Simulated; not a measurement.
## Ti3Sn: a prediction, then the measurements

Theory: DFT PBE, scalar-relativistic, plane waves, PAW.

Plane waves to 420 eV, a k mesh through Γ of 6×6×8 on the computed 8-atom cell and Gaussian smearing (0.10 eV); no spin polarisation.

Relaxed structure:

```cif
data_structure
_symmetry_space_group_name_H-M 'P6_3/mmc'
_symmetry_Int_Tables_number 194
_cell_length_a 5.9170
_cell_length_b 5.9170
_cell_length_c 4.7598
_cell_angle_alpha 90.000
_cell_angle_beta 90.000
_cell_angle_gamma 120.000
_cell_volume 144.32
loop_
_atom_site_label
_atom_site_type_symbol
_atom_site_symmetry_multiplicity
_atom_site_Wyckoff_symbol
_atom_site_fract_x
_atom_site_fract_y
_atom_site_fract_z
_atom_site_occupancy
Ti1 Ti 6 h 0.16395 0.32790 0.75000 1
Sn1 Sn 2 c 0.66667 0.33333 0.75000 1
```

```json
{"Space group": "P6_3/mmc (No. 194)", "Volume per atom": "18.04 Å³", "Formation energy from the elements' standard states (uncorrected)": "-0.297 eV/atom", "Kohn–Sham band gap": "none (metal)", "Density of states at the Fermi level": "9.2 states/eV per cell", "Orbital (Löwdin) character within 0.5 eV of the Fermi level": "Ti 3d 90 %", "Bader charge by site (e)": "Ti (6 in the cell) 0.51, Sn (2 in the cell) -1.53"}
```

**Against measurements.**

Against the measured lattice constant a of Ti3Sn, 5.916 Å (quoted in “A New Reversible Phase Transformation of Intermetallic Ti3Sn”, 2019, pmc:6695773), the calculated 5.917 Å is off by 0.0 %. Against the measured lattice constant c of Ti3Sn, 4.764 Å (quoted in “A New Reversible Phase Transformation of Intermetallic Ti3Sn”, 2019, pmc:6695773), the calculated 4.760 Å is off by -0.1 %. The calculation is for 0 K without zero-point motion.

It was relaxed from a Materials Project cell. Löwdin shares on free-atom orbitals overweight diffuse shells.

Wall-clock times with 8 atoms in the input, where recorded: PBE cell relaxation, 80 s; PBE single point, 2.2 min. They ran on one thread of Arm Neoverse V2. Launch command: `dft run input.yaml --threads 1 --pin off --max-ram 2560MiB --backend cpu --events-out ev --progress --plain --runs-dir out`. The times give a sense of scale, and aren't a controlled comparison. The hosts were shared, and the program was a development build.
